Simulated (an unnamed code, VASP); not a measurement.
# One calculation of Hf2Si, two programs

File INCAR:

```
  PREC = Accurate
  ENCUT = 520
  EDIFF = 1E-6
  ISMEAR = 0
  SIGMA = 0.1
  LREAL = F
  LASPH = T
  NELM = 100
  ALGO = Normal
  ISIF = 2
  LWAVE = F
  LCHARG = F
  GGA = PE
  NBANDS = 33
```

File KPOINTS:

```
Automatic mesh
0
Gamma
  4 4 4
```

POSCAR

```
Hf2Si
1.0
   -3.2753522240      3.2753522240      2.5828233930
    3.2753522240     -3.2753522240      2.5828233930
    3.2753522240      3.2753522240     -2.5828233930
Hf Si
4 2
Direct
    0.8435136200      0.6564863800      0.5000000000
    0.3435136200      0.8435136200      0.1870272400
    0.1564863800      0.3435136200      0.5000000000
    0.6564863800      0.1564863800      0.8129727600
    0.7500000000      0.7500000000      0.0000000000
    0.2500000000      0.2500000000      0.0000000000
```

Input for the unnamed code:

```yaml
crystal:
  lattice:
    - [-3.275352224, 3.275352224, 2.582823393]
    - [3.275352224, -3.275352224, 2.582823393]
    - [3.275352224, 3.275352224, -2.582823393]
  atoms:
    - { symbol: Hf, position: [0.84351362, 0.65648638, 0.5] }
    - { symbol: Hf, position: [0.34351362, 0.84351362, 0.18702724] }
    - { symbol: Hf, position: [0.15648638, 0.34351362, 0.5] }
    - { symbol: Hf, position: [0.65648638, 0.15648638, 0.81297276] }
    - { symbol: Si, position: [0.75, 0.75, 0.0] }
    - { symbol: Si, position: [0.25, 0.25, 0.0] }
basis:
  ecutwfc: 420
kpoints:
  mp_grid: { grid: [4, 4, 4] }
hamiltonian:
  xc: pbe
scf:
  occupations: { method: gaussian, width: 0.1 }
output:
  forces: true
  stress: true
  eigenvalues: true
```

The cell comes from a database or a generator and needn't be the stable form of this composition.

Alike in both runs: task single point; functional PBE; k mesh 4 × 4 × 4; occupations gaussian, width 0.1 eV; no spin polarisation.

|  | VASP | unnamed code |
| --- | --- | --- |
| version | VASP 6.6.1 | unnamed code |
| potentials or method | VASP PAW PBE potentials, release 64 (Hf_pv, Si) | scalar-relativistic, plane waves, PAW |
| plane-wave cutoff (eV) | 520 | 420 |
| valence electrons in the cell | 48 | 112 |

```tsv
	VASP	unnamed code	unnamed code less VASP
gap on the k mesh at the Fermi level (eV)	none	none	-
pressure (GPa)	1.8	2.1	+0.32
largest component of the traceless stress (GPa)	0.87	0.87	+0.002
rms of the force components (eV/Å)	0.051	0.054	+0.0029
```

Atom by atom the forces differ by 0.003 eV/Å (rms over components). A gap of «none» marks a metal or a gap that the smearing closes. The functional is the same, so the differences come from potentials, cutoffs and numerics. The two sets of potentials don't hold the same shells in valence.

Caveats: the k mesh is coarse (spacing up to 0.39 Å⁻¹), so the values aren't converged. The runs have no spin-orbit coupling, so splittings on Hf are missing.

How long it took:

|  | unnamed code | VASP |
| --- | --- | --- |
| wall time | 3.6 s | not given |
| run on | 2 threads | 1 core |
| processor | Arm Neoverse V2 | Intel Xeon 6975P-C (Granite Rapids) |
| launch command | `dft run input.yaml --threads 2 --pin off --max-ram 5120MiB --backend cpu --events-out ev --progress --plain --runs-dir out` | `mpirun -np 1 vasp_std > vasp.out` |

Each time is that of a single run on a shared host, so it is rough. A run may also have computed things that aren't shown. The unnamed code was a development build. These times show the scale of the cost.
